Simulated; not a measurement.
Molecular dynamics on a 2×2×1 supercell (24 atoms) of SrHI (P4/nmm), relaxed with r2SCAN+rVV10. Forces come from PBE in a PAW code: a Langevin thermostat at fixed volume, 200 K, steps of 1 fs. Spin polarisation is off, nuclei are classical, and the run is far too short for thermal averages.

```yaml
crystal:
  lattice:
    - [8.6056159143, 0.0, 0.0]
    - [0.0, 8.6056159143, 0.0]
    - [0.0, 0.0, 8.374619219]
  atoms:
    - { symbol: Sr, position: [0.0, 0.25, 0.1551267156] }
    - { symbol: Sr, position: [0.25, 0.0, 0.8448732844] }
    - { symbol: H, position: [0.0, 0.0, 0.0] }
    - { symbol: H, position: [0.25, 0.25, 0.0] }
    - { symbol: I, position: [0.0, 0.25, 0.6677419572] }
    - { symbol: I, position: [0.25, 0.0, 0.3322580428] }
    - { symbol: Sr, position: [0.0, 0.75, 0.1551267156] }
    - { symbol: Sr, position: [0.25, 0.5, 0.8448732844] }
    - { symbol: H, position: [0.0, 0.5, 0.0] }
    - { symbol: H, position: [0.25, 0.75, 0.0] }
    - { symbol: I, position: [0.0, 0.75, 0.6677419572] }
    - { symbol: I, position: [0.25, 0.5, 0.3322580428] }
    - { symbol: Sr, position: [0.5, 0.25, 0.1551267156] }
    - { symbol: Sr, position: [0.75, 0.0, 0.8448732844] }
    - { symbol: H, position: [0.5, 0.0, 0.0] }
    - { symbol: H, position: [0.75, 0.25, 0.0] }
    - { symbol: I, position: [0.5, 0.25, 0.6677419572] }
    - { symbol: I, position: [0.75, 0.0, 0.3322580428] }
    - { symbol: Sr, position: [0.5, 0.75, 0.1551267156] }
    - { symbol: Sr, position: [0.75, 0.5, 0.8448732844] }
    - { symbol: H, position: [0.5, 0.5, 0.0] }
    - { symbol: H, position: [0.75, 0.75, 0.0] }
    - { symbol: I, position: [0.5, 0.75, 0.6677419572] }
    - { symbol: I, position: [0.75, 0.5, 0.3322580428] }
kpoints:
  mp_grid: { grid: [2, 2, 2] }
hamiltonian:
  xc: pbe
scf:
  occupations: { method: fermi_dirac, width: 0.02 }
md:
  ensemble: nvt_langevin
  temperature: 200
  timestep: 1.0
  n_steps: 30
  initial_velocities: maxwell_boltzmann
  seed: 729
```

Run as `dft run input.yaml --threads 4 --pin off --max-ram 4608MiB --backend cpu --events-out ev --progress --plain --runs-dir out`. Wall time 6.6 min on 4 threads of Arm Neoverse N1, with other jobs on the host; peak host memory 2.4 GiB.

| step | t (fs) | T (K) | free energy F from step 0 (meV/atom) | kinetic energy (meV/atom) | largest force (eV/Å) |
| --- | --- | --- | --- | --- | --- |
| 0 | 0 | 192 | 0.0 | 24.8 | 0.05 |
| 1 | 1 | 182 | 0.2 | 23.5 | 0.08 |
| 2 | 2 | 185 | 0.7 | 23.9 | 0.15 |
| 3 | 3 | 171 | 1.5 | 22.1 | 0.21 |
| 4 | 4 | 165 | 2.5 | 21.3 | 0.27 |
| 5 | 5 | 154 | 3.5 | 19.9 | 0.33 |
| 6 | 6 | 142 | 4.5 | 18.4 | 0.38 |
| 7 | 7 | 131 | 5.4 | 17.0 | 0.43 |
| 8 | 8 | 122 | 6.1 | 15.8 | 0.46 |
| 9 | 9 | 119 | 6.6 | 15.4 | 0.48 |
| 10 | 10 | 120 | 6.8 | 15.5 | 0.49 |
| 11 | 11 | 119 | 6.9 | 15.4 | 0.48 |
| 12 | 12 | 122 | 6.6 | 15.8 | 0.46 |
| 13 | 13 | 127 | 6.2 | 16.5 | 0.44 |
| 14 | 14 | 138 | 5.6 | 17.9 | 0.40 |
| 15 | 15 | 157 | 4.8 | 20.3 | 0.35 |
| 16 | 16 | 164 | 4.2 | 21.2 | 0.30 |
| 17 | 17 | 158 | 3.7 | 20.4 | 0.32 |
| 18 | 18 | 161 | 3.4 | 20.9 | 0.35 |
| 19 | 19 | 158 | 3.3 | 20.4 | 0.37 |
| 20 | 20 | 153 | 3.4 | 19.7 | 0.40 |
| 21 | 21 | 154 | 3.9 | 20.0 | 0.42 |
| 22 | 22 | 162 | 4.6 | 20.9 | 0.45 |
| 23 | 23 | 146 | 5.5 | 18.9 | 0.48 |
| 24 | 24 | 150 | 6.5 | 19.4 | 0.51 |
| 25 | 25 | 148 | 7.7 | 19.2 | 0.53 |
| 26 | 26 | 138 | 8.8 | 17.9 | 0.56 |
| 27 | 27 | 128 | 9.8 | 16.6 | 0.59 |
| 28 | 28 | 121 | 10.6 | 15.7 | 0.61 |
| 29 | 29 | 117 | 11.3 | 15.2 | 0.64 |
| 30 | 30 | 116 | 11.7 | 15.0 | 0.66 |

The temperature goes from 192 K to 116 K in 30 fs. The thermostat hasn't had time to restore it. The atoms start on their lattice sites with kinetic energy alone, so much of it first passes into potential energy. By the last step the atoms have moved 0.09 Å in the root mean square, the drift of the whole cell taken out, 0.16 Å at most.

Positions (Å) and forces (eV/Å) at step 30:
```
Sr  -0.010   2.165   1.379     0.099  -0.037  -0.242
Sr   2.156  -0.027   7.049     0.195   0.196   0.281
H    0.148  -0.054   0.091    -0.221   0.178  -0.209
H    2.163   2.290   0.063    -0.039  -0.301  -0.062
I    0.019   2.118   5.629    -0.096   0.026  -0.056
I    2.159   0.002   2.824    -0.017   0.033   0.011
Sr   0.028   6.486   1.257    -0.040  -0.289   0.177
Sr   2.129   4.309   7.088     0.148  -0.055   0.181
H   -0.033   4.235   0.074     0.049   0.215  -0.199
H    2.234   6.408   0.124    -0.240   0.134  -0.349
I    0.068   6.484   5.601    -0.128  -0.110  -0.020
I    2.141   4.331   2.761     0.037   0.009   0.123
Sr   4.285   2.169   1.324     0.121   0.117  -0.152
Sr   6.488  -0.082   7.111    -0.120   0.645  -0.036
H    4.343  -0.035   0.149    -0.090   0.185  -0.388
H    6.455   2.223  -0.021    -0.005  -0.193   0.036
I    4.226   2.146   5.597     0.223  -0.046   0.051
I    6.463  -0.011   2.747     0.027   0.002   0.106
Sr   4.278   6.518   1.295     0.276  -0.422   0.162
Sr   6.462   4.335   7.029    -0.008  -0.226   0.181
H    4.370   4.384  -0.041    -0.128  -0.105   0.077
H    6.477   6.528  -0.093     0.022  -0.271   0.234
I    4.300   6.423   5.593     0.024   0.132  -0.044
I    6.475   4.282   2.752    -0.089   0.182   0.139
```
